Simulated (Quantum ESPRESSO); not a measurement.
SnS:

```xyz
2
Lattice="0.0000 3.2651 3.2651 3.2651 0.0000 3.2651 3.2651 3.2651 0.0000" Properties=species:S:1:pos:R:3 pbc="T T T"
Sn    0.0000    0.0000    0.0000
S     1.6326    1.6326    1.6326
```

Measurements of this composition are mostly on another form, of space group No. 62.

* Program: Quantum ESPRESSO 7.5
* Task: single point
* Functional: PBE
* Potentials or basis: SSSP 1.3 efficiency PBE
* Cutoff: 816 eV
* Density cutoff: 6531 eV
* k mesh: 7 × 7 × 7
* Occupations: fermi-dirac, width 0.05 eV
* Spin: no spin polarisation

On this cell: pressure -0.1 GPa; largest force zero by symmetry; band gap on the k mesh 0.40 eV, indirect (least direct gap 0.81 eV).

The same run follows on a disturbed copy (atoms moved at random, drawn with an rms of 0.05 Å):

```
CELL_PARAMETERS angstrom
0.00000 3.26514 3.26514
3.26514 0.00000 3.26514
3.26514 3.26514 0.00000
ATOMIC_POSITIONS crystal
Sn 0.99298 0.00172 0.99972
S 0.26190 0.24766 0.25069
```

Q: What changes?

A: The energy moves by +3.4 meV/atom; pressure 0.0 GPa; largest force 0.168 eV/Å; band gap on the k mesh 0.34 eV, indirect (least direct gap 0.80 eV).

Forces on the atoms (eV/Å):
```
Sn  -0.029  0.132  0.099
S    0.029 -0.132 -0.099
```

Stress tensor (GPa, compression positive):
```
-0.01 -0.27 -0.36
-0.27 -0.02  0.05
-0.36  0.05 -0.02
```

Caveats: spin-orbit coupling is left out, which moves the levels of the heavy elements; an odd mesh through Γ misses points on the zone boundary, where band edges often lie.

Of two timed runs behind this (PBE single point; inputs of 2 atoms), the shorter took 20 s of wall time and the longer 75 s, on one thread of AMD EPYC 9R45 (Zen 5). Launch command of the longer: `OMP_NUM_THREADS=1 pw.x -in pw.in > pw.out`. The hosts were shared, so the times are rough.
